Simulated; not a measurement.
**BeSe: elastic constants from stress and strain**

```
CELL_PARAMETERS angstrom
0.00000 2.53500 2.53500
2.53500 0.00000 2.53500
2.53500 2.53500 0.00000
ATOMIC_POSITIONS crystal
Be 0.00000 0.00000 0.00000
Se 0.75000 0.75000 0.75000
```

Atom numbers follow the list: Be1, Se2.

The cell is COD entry 9008837, as deposited and not checked against the literature; nothing was relaxed. It differs from other determinations.

These are results of DFT, LDA, all-electron LAPW, scalar-relativistic, not measurements.

Sampling and basis: a Γ-centred 10×10×10 k mesh, Fermi–Dirac smearing of 0.02 eV, basis error target 1 meV/atom, no spin polarisation.

The unstrained cell is at 0.58 GPa. Large strains and very small stresses are left out. Each strain is applied once, with fractional coordinates held (clamped ions), and σ below is the change of stress, positive in tension. One finite strain gives stress–strain coefficients at this pressure with an error of the order of the strain times third-order constants, a few per cent for each per cent of strain.

Problem. With equal xy, yz and zx engineering shear strains of -1 %, the run gives σxy = -0.90 GPa and γxy = 2εxy = -0.0100. Which stiffness follows?

Solution. C44 (clamped ions) = σxy/γxy = 90 GPa.

Problem. With equal xy, yz and zx engineering shear strains of +1 %, the run gives σxy = 0.86 GPa and γxy = 2εxy = 0.0100. Which stiffness follows?

Solution. C44 (clamped ions) = σxy/γxy = 86 GPa.

Run times: 3 timed runs behind this (inputs of 2 atoms) took 8.5 to 20 s of wall time each, on one thread of Arm Neoverse V2 or Intel Xeon Platinum 8488C (Sapphire Rapids). Launch command: `dft run input.yaml --threads 1 --pin off --max-ram 3072MiB --backend cpu --events-out ev --progress --plain --runs-dir out`. The hosts were shared, and the program was a development build.
